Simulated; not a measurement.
Runs of the program on ZrO2. Symmetry: Pca2_1, No. 29, orthorhombic system. The conventional cell has a = 5.260 Å, b = 5.068 Å, c = 5.077 Å, α = 90.00°, β = 90.00°, γ = 90.00°. Around Zr (site symmetry 1) lie 7 O at 2.05 to 2.26 Å. Around O (site symmetry 1) lie 4 Zr at 2.11 to 2.26 Å. O (site symmetry 1) is surrounded by 3 Zr at 2.05 to 2.15 Å. Measurements of this composition are mostly on another form, of space group No. 14.

| task | level | cell | k mesh | smearing | target pressure (GPa) | points for each segment of the path | gap on the mesh (eV) | pressure (GPa) | relaxed volume (Å³/atom) | largest force (eV/Å) |
| --- | --- | --- | --- | --- | --- | --- | --- | --- | --- | --- |
| relaxation of cell and atoms | PBE | relaxed to 5 GPa | 4 × 4 × 4 | fermi-dirac 0.05 eV | 5 | - | 3.89 | 5.0 | - | - |
| band structure | revPBE | as given | 5 × 5 × 5 | fermi-dirac 0.05 eV | - | 10 | 3.93 | (b) | - | 0.25 |
| relaxation of cell and atoms | BLYP+D4 | relaxed | 5 × 5 × 5 | fermi-dirac 0.05 eV | - | - | 3.91 | 0.0 | 11.58 | - |
| single point | PBE | as given | 5 × 5 × 5 | gaussian 0.015 eV | - | - | 3.89 | 6.2 | - | 0.24 |
| relaxation of cell and atoms | RPBE | relaxed | 5 × 5 × 5 | fermi-dirac 0.05 eV | - | - | 3.91 | 0.0 | (a) | - |

Alike in all rows: potentials or basis built-in PAW; no spin polarisation; cutoff (eV) 420.

Fill in the values left out.

(a) 11.89; (b) 9.5.

Caveats: the plane-wave basis is chosen anew once the cell has moved, so the energies of steps on either side of that aren't comparable (some runs); the PAW data sets come from PBE, with cores solved anew for the run's functional, which leaves a small shift of forces and pressure (some runs); odd divisions of the mesh miss points on the zone boundary, where band edges often lie, so the gap on the mesh can be too wide (some runs).

A k mesh can miss the band edges, and the runs leave out spin-orbit coupling on Zr.

Wall time of the runs with 12 atoms in the input: PBE single point, 6.3 s; revPBE band structure, 26 s; PBE cell relaxation, 32 s; RPBE cell relaxation, 56 s; BLYP+D4 cell relaxation, 80 s. They ran on 4 threads of Arm Neoverse V1 or Arm Neoverse V2. Launch command: `dft run input.yaml --threads 4 --pin off --max-ram 11264MiB --backend cpu --events-out ev --progress --plain --runs-dir out`. Each time covers all that its run computed. The hosts were shared with other jobs. The program was a development build.
